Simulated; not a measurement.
**Zn2SeS: a sublattice displacement scan**

Aim: for Zn2SeS, map the energy as every Se atom is pushed off its site.

Method: DFT PBEsol, scalar-relativistic, plane waves, PAW.

**1. The starting structure**

It takes space group P-4m2 (No. 115, tetragonal). Conventional cell: a = 3.909 Å, b = 3.909 Å, c = 5.522 Å, α = 90.00°, β = 90.00°, γ = 90.00°. Zn (site symmetry 2mm) is surrounded by 2 S at 2.35 Å and 2 Se at 2.44 Å. Se (site symmetry -4m2) has 4 Zn at 2.44 Å as nearest neighbours. S (site symmetry -4m2) has 4 Zn at 2.35 Å as nearest neighbours.

Coordinates:

```cif
data_structure
_symmetry_space_group_name_H-M 'P 1'
_symmetry_Int_Tables_number 1
_cell_length_a 3.9093
_cell_length_b 3.9093
_cell_length_c 5.5221
_cell_angle_alpha 90.000
_cell_angle_beta 90.000
_cell_angle_gamma 90.000
_cell_volume 84.39
loop_
_atom_site_label
_atom_site_type_symbol
_atom_site_fract_x
_atom_site_fract_y
_atom_site_fract_z
_atom_site_occupancy
Zn1 Zn 0.50000 0.00000 0.76306 1
Zn2 Zn 0.00000 0.50000 0.23694 1
Se1 Se 0.00000 0.00000 0.50000 1
S1 S 0.50000 0.50000 0.00000 1
```

The structure comes from the Materials Project (structure only).

**2. A first look at the start**

input.yaml

```yaml
crystal:
  lattice:
    - [3.90928706, 0.0, 0.0]
    - [0.0, 3.90928706, 0.0]
    - [0.0, 0.0, 5.52211514]
  atoms:
    - { symbol: Zn, position: [0.5, 0.0, 0.76306363] }
    - { symbol: Zn, position: [0.0, 0.5, 0.23693637] }
    - { symbol: Se, position: [0.0, 0.0, 0.5] }
    - { symbol: S, position: [0.5, 0.5, 0.0] }
basis:
  ecutwfc: 420
kpoints:
  mp_grid: { grid: [6, 6, 4] }
hamiltonian:
  xc: pbesol
scf:
  occupations: { method: gaussian, width: 0.1 }
output:
  forces: true
  stress: true
  eigenvalues: true
```

On the command line:

```bash
> dft run input.yaml --threads 1 --pin off --max-ram 1228MiB --backend cpu --events-out ev --progress --plain --runs-dir out
```

Standard output (excerpt; [...] marks lines left out):

```text
[...]
SCF converged after 7 iterations
Free energy (F): -12873.847329 eV
[...]
E sigma→0 (E₀):  -12873.847329 eV
Fermi energy:    7.078719 eV
[...]
--- Forces (eV/Å), atoms counted from 1 ---
  atom   1  Zn     0.00000000     0.00000000     0.00541731
  atom   2  Zn    -0.00000000     0.00000000    -0.00541731
  atom   3  Se     0.00000000     0.00000000     0.00000000
  atom   4  S      0.00000000     0.00000000     0.00000000
[...]
--- Stress (GPa, compression-positive) ---
       -1.196592       0.000000      -0.000000
        0.000000      -1.196592       0.000000
       -0.000000       0.000000      -1.187253
  P = ⅓ Tr σ = -1.1935 GPa (-11.935 kbar)
--- Band table (eV; the first three rows and the last of 30) ---
  k-point 0: bands = ["-40.4255", "-40.4255", "-40.4245", "-40.4138", "-40.4090", "-6.9678", "-5.7918", "-0.2453", "-0.2136", "-0.2136", "-0.1727", "0.0956", "0.0956", "0.2265", "0.2269", "0.2920", "0.4324", "1.5662", "3.9879", "3.9879", "6.2706", "6.3322", "6.3322", "7.8206", "9.3398", [...]
[...]
```

Wall time 8 s (1 thread of an Arm CPU, shared host); peak memory 0.33 GiB.

The cell is taken as given, not relaxed at this level.

**3. The undisturbed cell**

Edit input.yaml of step 2 so:

```diff
@@ -13,3 +13,3 @@
 kpoints:
-  mp_grid: { grid: [6, 6, 4] }
+  mp_grid: { grid: [8, 8, 6] }
 hamiltonian:
@@ -17,3 +17,3 @@
 scf:
-  occupations: { method: gaussian, width: 0.1 }
+  occupations: { method: gaussian, width: 0.05 }
 output:
```

On the command line:

```bash
> dft run input.yaml --threads 1 --pin off --max-ram 1228MiB --backend cpu --events-out ev --progress --plain --runs-dir out
```

Standard output (excerpt; [...] marks lines left out):

```text
Warning: RAYON_NUM_THREADS=1 ignored (pool sized by the plan → 1); use --threads N
[...]
Pseudopotentials: kind: paw
Pseudopotential: Zn, paw, valence charge 12, recommended cutoff 420 eV (normal), Zn.paw
Pseudopotential: Se, paw, valence charge 16, recommended cutoff 420 eV (normal), Se.paw
Pseudopotential: S, paw, valence charge 6, recommended cutoff 420 eV (normal), S.paw
Functional definition: PBEsol
[...]
Crystal: 4 atoms, lattice volume = 84.392 Å³
Basis set: ecut = 420 eV, 1675 PW (Γ), exchange–correlation on 54×54×80 points (8 copies of the dense FFT grid, shifted against one another)
Bands: 28, of which v1, the nominal top of the filled ones, is band 23 counted from 1 (22 counted from 0)
Symmetry: 8 space group operations
Space group: P-4m2 (ITA 115), of the structure as read, at distance tolerance 4.4e-5 Å
k-points: 60 of 384 (time reversal used)
[...]
SCF iter   1: F=—  HF=-12873.858337 eV  |F-HF|=—  |Δ(HF+E_count)|=         —  Δρ=4.78e-3  dr2=2.25e-2  ethr=1.77e-3  ⟨swp⟩=5.9  Hψ=7713  notcnv=0
[...]
SCF iter   8: F=-12873.850789 eV  HF=-12873.850789 eV  |F-HF|=6.84e-9  |Δ(HF+E_count)|=   8.90e-8  Δρ=4.50e-6  dr2=1.46e-8  ethr=2.17e-10  ⟨swp⟩=6.0  Hψ=7152  notcnv=0
[...]
SCF converged after 8 iterations
Free energy (F): -12873.850789 eV
[...]
E sigma→0 (E₀):  -12873.850789 eV
Fermi energy:    7.076003 eV
[...]
--- Forces (eV/Å), atoms counted from 1 ---
  atom   1  Zn    -0.00000000     0.00000000     0.00580443
  atom   2  Zn    -0.00000000     0.00000000    -0.00580443
  atom   3  Se     0.00000000     0.00000000     0.00000000
  atom   4  S      0.00000000     0.00000000     0.00000000
[...]
--- Stress (GPa, compression-positive) ---
       -1.214150       0.000000      -0.000000
        0.000000      -1.214150       0.000000
       -0.000000       0.000000      -1.167585
  P = ⅓ Tr σ = -1.1986 GPa (-11.986 kbar)
--- Band table (eV; the first three rows and the last of 60) ---
[... band rows left out ...]
[...]
```

Wall time 17 s (1 thread of an Arm CPU, shared host); peak memory 0.39 GiB.

Reference values: F = -12873.8508 eV; pressure -1.20 GPa; largest force 0.006 eV/Å; gap on the mesh 1.49 eV.

**4. The scan: a sublattice displacement scan**

Every Se atom is moved by x along the Cartesian unit vector (-0.803, 0.000, 0.596); the cell and all other atoms stay fixed. Forces below are components along that vector, summed over the moved atoms.

**5. At x = -0.200 Å**

Edit input.yaml of step 3 so:

```diff
@@ -8,3 +8,3 @@
     - { symbol: Zn, position: [0.0, 0.5, 0.23693637] }
-    - { symbol: Se, position: [0.0, 0.0, 0.5] }
+    - { symbol: Se, position: [0.04106205, 0.0, 0.4783961361] }
     - { symbol: S, position: [0.5, 0.5, 0.0] }
```

On the command line:

```bash
> dft run input.yaml --threads 1 --pin off --max-ram 1228MiB --backend cpu --events-out ev --progress --plain --runs-dir out
```

Standard output (excerpt; [...] marks lines left out):

```text
Warning: RAYON_NUM_THREADS=1 ignored (pool sized by the plan → 1); use --threads N
[...]
[... 5 set-up lines as earlier in the session ...]
[...]
Crystal: 4 atoms, lattice volume = 84.392 Å³
Basis set: ecut = 420 eV, 1675 PW (Γ), exchange–correlation on 54×54×80 points (8 copies of the dense FFT grid, shifted against one another)
Bands: 28, of which v1, the nominal top of the filled ones, is band 23 counted from 1 (22 counted from 0)
Symmetry: 2 space group operations
Space group: Pm (ITA 6), of the structure as read, at distance tolerance 4.4e-5 Å
k-points: 130 of 384 (time reversal used)
[...]
SCF iter   1: F=—  HF=-12873.733477 eV  |F-HF|=—  |Δ(HF+E_count)|=         —  Δρ=4.77e-3  dr2=2.27e-2  ethr=1.77e-3  ⟨swp⟩=5.9  Hψ=16884  notcnv=0
[...]
SCF iter   8: F=-12873.725915 eV  HF=-12873.725915 eV  |F-HF|=6.02e-8  |Δ(HF+E_count)|=   2.08e-7  Δρ=9.77e-6  dr2=7.48e-8  ethr=2.17e-10  ⟨swp⟩=3.1  Hψ=15538  notcnv=0
[...]
SCF converged after 8 iterations
Free energy (F): -12873.725915 eV
[...]
E sigma→0 (E₀):  -12873.725915 eV
Fermi energy:    7.125516 eV
[...]
--- Forces (eV/Å), atoms counted from 1 ---
  atom   1  Zn     0.58100759     0.00000000    -0.12357292
  atom   2  Zn    -0.02882684     0.00000000    -0.35577327
  atom   3  Se    -0.79604842     0.00000000     0.79877042
  atom   4  S      0.24386475     0.00000000    -0.31942213
[...]
--- Stress (GPa, compression-positive) ---
       -1.748152       0.000000       1.127434
        0.000000       0.338200       0.000000
        1.127434       0.000000      -0.577124
  P = ⅓ Tr σ = -0.6624 GPa (-6.624 kbar)
--- Band table (eV; the first three rows and the last of 130) ---
[... band rows left out ...]
[...]
```

It took 37 s on 1 thread of an Arm CPU, shared host; peak memory 0.49 GiB.

**6. x = 0.150 Å**

Edit input.yaml of step 5 so:

```diff
@@ -8,3 +8,3 @@
     - { symbol: Zn, position: [0.0, 0.5, 0.23693637] }
-    - { symbol: Se, position: [0.04106205, 0.0, 0.4783961361] }
+    - { symbol: Se, position: [-0.0307965375, 0.0, 0.5162028979] }
     - { symbol: S, position: [0.5, 0.5, 0.0] }
```

On the command line:

```bash
> dft run input.yaml --threads 1 --pin off --max-ram 1228MiB --backend cpu --events-out ev --progress --plain --runs-dir out
```

Standard output (excerpt; [...] marks lines left out):

```text
Warning: RAYON_NUM_THREADS=1 ignored (pool sized by the plan → 1); use --threads N
[...]
[... 5 set-up lines as earlier in the session ...]
[...]
Crystal: 4 atoms, lattice volume = 84.392 Å³
Basis set: ecut = 420 eV, 1675 PW (Γ), exchange–correlation on 54×54×80 points (8 copies of the dense FFT grid, shifted against one another)
Bands: 28, of which v1, the nominal top of the filled ones, is band 23 counted from 1 (22 counted from 0)
[... 2 set-up lines as earlier in the session ...]
k-points: 130 of 384 (time reversal used)
[...]
SCF iter   1: F=—  HF=-12873.755106 eV  |F-HF|=—  |Δ(HF+E_count)|=         —  Δρ=4.75e-3  dr2=2.24e-2  ethr=1.77e-3  ⟨swp⟩=5.8  Hψ=16664  notcnv=0
[...]
SCF iter   8: F=-12873.747613 eV  HF=-12873.747613 eV  |F-HF|=7.68e-8  |Δ(HF+E_count)|=   2.66e-7  Δρ=9.18e-6  dr2=6.89e-8  ethr=2.17e-10  ⟨swp⟩=3.0  Hψ=15406  notcnv=0
[...]
SCF converged after 8 iterations
Free energy (F): -12873.747613 eV
[...]
E sigma→0 (E₀):  -12873.747613 eV
Fermi energy:    7.104304 eV
[...]
--- Forces (eV/Å), atoms counted from 1 ---
  atom   1  Zn    -0.91294201     0.00000000     0.46972221
  atom   2  Zn    -0.04705770     0.00000000     0.25041998
  atom   3  Se     1.14563363     0.00000000    -0.96620991
  atom   4  S     -0.18562872     0.00000000     0.24606245
[...]
--- Stress (GPa, compression-positive) ---
        0.458587       0.000000      -1.891406
        0.000000      -2.015876       0.000000
       -1.891406       0.000000      -0.655790
  P = ⅓ Tr σ = -0.7377 GPa (-7.377 kbar)
--- Band table (eV; the first three rows and the last of 130) ---
[... band rows left out ...]
[...]
```

Run time: 38 s. Hardware: 1 thread of an Arm CPU, shared host; peak memory 0.49 GiB.

**7. Point x = -0.100 Å**

Edit input.yaml of step 6 so:

```diff
@@ -8,3 +8,3 @@
     - { symbol: Zn, position: [0.0, 0.5, 0.23693637] }
-    - { symbol: Se, position: [-0.0307965375, 0.0, 0.5162028979] }
+    - { symbol: Se, position: [0.020531025, 0.0, 0.4891980681] }
     - { symbol: S, position: [0.5, 0.5, 0.0] }
```

On the command line:

```bash
> dft run input.yaml --threads 1 --pin off --max-ram 1228MiB --backend cpu --events-out ev --progress --plain --runs-dir out
```

Standard output (excerpt; [...] marks lines left out):

```text
Warning: RAYON_NUM_THREADS=1 ignored (pool sized by the plan → 1); use --threads N
[...]
[... 5 set-up lines as earlier in the session ...]
[...]
Crystal: 4 atoms, lattice volume = 84.392 Å³
Basis set: ecut = 420 eV, 1675 PW (Γ), exchange–correlation on 54×54×80 points (8 copies of the dense FFT grid, shifted against one another)
Bands: 28, of which v1, the nominal top of the filled ones, is band 23 counted from 1 (22 counted from 0)
[... 2 set-up lines as earlier in the session ...]
k-points: 130 of 384 (time reversal used)
[...]
SCF iter   1: F=—  HF=-12873.823584 eV  |F-HF|=—  |Δ(HF+E_count)|=         —  Δρ=4.78e-3  dr2=2.26e-2  ethr=1.77e-3  ⟨swp⟩=5.9  Hψ=16756  notcnv=0
[...]
SCF iter   8: F=-12873.816046 eV  HF=-12873.816046 eV  |F-HF|=3.92e-8  |Δ(HF+E_count)|=   1.93e-7  Δρ=8.75e-6  dr2=5.33e-8  ethr=2.17e-10  ⟨swp⟩=3.4  Hψ=15668  notcnv=0
[...]
SCF converged after 8 iterations
Free energy (F): -12873.816046 eV
[...]
E sigma→0 (E₀):  -12873.816046 eV
Fermi energy:    7.100983 eV
[...]
--- Forces (eV/Å), atoms counted from 1 ---
  atom   1  Zn     0.35943256     0.00000000    -0.10813563
  atom   2  Zn     0.00115754     0.00000000    -0.18397784
  atom   3  Se    -0.48289744     0.00000000     0.45261718
  atom   4  S      0.12230339     0.00000000    -0.16049536
[...]
--- Stress (GPa, compression-positive) ---
       -1.646426       0.000000       0.714639
        0.000000      -0.495262       0.000000
        0.714639       0.000000      -0.999839
  P = ⅓ Tr σ = -1.0472 GPa (-10.472 kbar)
--- Band table (eV; the first three rows and the last of 130) ---
[... band rows left out ...]
[...]
```

It took 38 s on 1 thread of an Arm CPU, shared host; peak memory 0.49 GiB.

**8. x = 0.050 Å**

Edit input.yaml of step 7 so:

```diff
@@ -8,3 +8,3 @@
     - { symbol: Zn, position: [0.0, 0.5, 0.23693637] }
-    - { symbol: Se, position: [0.020531025, 0.0, 0.4891980681] }
+    - { symbol: Se, position: [-0.0102655125, 0.0, 0.505400966] }
     - { symbol: S, position: [0.5, 0.5, 0.0] }
```

On the command line:

```bash
> dft run input.yaml --threads 1 --pin off --max-ram 1228MiB --backend cpu --events-out ev --progress --plain --runs-dir out
```

Standard output (excerpt; [...] marks lines left out):

```text
[...]
SCF converged after 8 iterations
Free energy (F): -12873.840559 eV
[...]
E sigma→0 (E₀):  -12873.840559 eV
Fermi energy:    7.085051 eV
[...]
--- Forces (eV/Å), atoms counted from 1 ---
  atom   1  Zn    -0.24598641     0.00000000     0.11387409
  atom   2  Zn    -0.01053666     0.00000000     0.08227362
  atom   3  Se     0.31801102     0.00000000    -0.27731042
  atom   4  S     -0.06148718     0.00000000     0.08115283
[...]
--- Stress (GPa, compression-positive) ---
       -0.821404       0.000000      -0.503036
        0.000000      -1.521303       0.000000
       -0.503036       0.000000      -1.117225
  P = ⅓ Tr σ = -1.1533 GPa (-11.533 kbar)
--- Band table (eV; the first three rows and the last of 130) ---
  k-point 0: bands = ["-40.4301", "-40.4262", "-40.4258", "-40.4151", "-40.4108", "-6.9709", "-5.7941", "-0.2480", "-0.2234", "-0.2112", "-0.1744", "0.0799", "0.1087", "0.2231", "0.2255", "0.2914", "0.4305", "1.5658", "3.9842", "3.9899", "6.2588", "6.3205", "6.3509", "7.8192", "9.3395", [...]
[...]
```

Run time: 39 s. Hardware: 1 thread of an Arm CPU, shared host; peak memory 0.49 GiB.

**9. All points together**

All points in order; energies are free energies above the reference cell:

```tsv
x (Å)	ΔE (meV/cell)	force on the moved atoms (eV/Å)	pressure (GPa)	gap on the mesh (eV)
-0.200	124.9	1.115	-0.7	1.37
-0.100	34.7	0.658	-1.0	1.43
0.000	0.0	0.000	-1.2	1.49
0.050	10.2	-0.421	-1.2	1.47
0.150	103.2	-1.496	-0.7	1.42
```

**10. Outcome**

| quantity | value |
| --- | --- |
| force constant along x, from the points at -0.100, 0 and 0.050 Å | 7.80 eV/Å² |

What this shows: Near the site the force constant is 7.80 eV/Å²; for the mass of Se against a rigid frame that is a vibration of about 164 cm⁻¹. The undisturbed cell stays the lowest of the sampled points. The gap on the mesh stays between 1.37 and 1.49 eV.
